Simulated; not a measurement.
# How stiff is this cell of Ti2O3?

Cell: an entry of the Crystallography Open Database (COD), ions relaxed with PBE at fixed cell.

```
CELL_PARAMETERS angstrom
2.57450 1.48639 4.54733
-2.57450 1.48639 4.54733
0.00000 -2.97278 4.54733
ATOMIC_POSITIONS crystal
Ti 0.84613 0.84613 0.84613
Ti 0.65387 0.65387 0.65387
Ti 0.15387 0.15387 0.15387
Ti 0.34613 0.34613 0.34613
O 0.06282 0.43718 0.75000
O 0.75000 0.06282 0.43718
O 0.43718 0.75000 0.06282
O 0.93718 0.56282 0.25000
O 0.25000 0.93718 0.56282
O 0.56282 0.25000 0.93718
```

Atom numbers follow the list; atoms alike are taken as one site, whose name carries the number of the first.

Method: Kohn–Sham DFT, PBE, plane waves and PAW, scalar-relativistic, collinear spin, 420 eV cutoff, Γ-centred 9×9×9 k-points, Fermi–Dirac smearing 0.05 eV. Start moments as typed (μB): 1 on each Ti, none on the rest.

The cell is stretched along z (the third Cartesian axis of the run's cell), x and y held, and the ions relax again each time. Tension counts as positive.

```
strain along z (%)  stress along z (GPa)  stress along x (GPa)
                -3                 -14.4                  -5.1
                -2                 -11.2                  -3.1
                -1                     ?                     ?
                 0                  -4.9                   0.4
                +1                  -2.0                   2.0
                +2                   0.8                   3.5
                +3                   3.7                   4.9
```

Question: Estimate the row at -1 % from the others.

Answer: stress along z (GPa): -8.1; stress along x (GPa): -1.3. Worked: parabolas through the other 6 rows give -8.0 and -1.3 GPa at -1 %. Their slopes at zero strain are 301 GPa (the stiffness along z) and 167 GPa (the coupling of z to x). They hold at this cell, where the calculated pressure is 1.4 GPa, and with no gap in the run.

All values belong to this cell and structure model. The start moments die out, and the run ends without spin.

Cost: 7 timed runs behind this (inputs of 10 atoms) took 46 to 61 s of wall time each (median 53 s), on 4 threads of Intel Xeon Platinum 8259CL (Skylake/Cascade Lake). Launch command: `dft run input.yaml --threads 4 --pin off --max-ram 8192MiB --backend cpu --events-out ev --progress --plain --runs-dir out`. The hosts were shared with other jobs. The program was a development build.
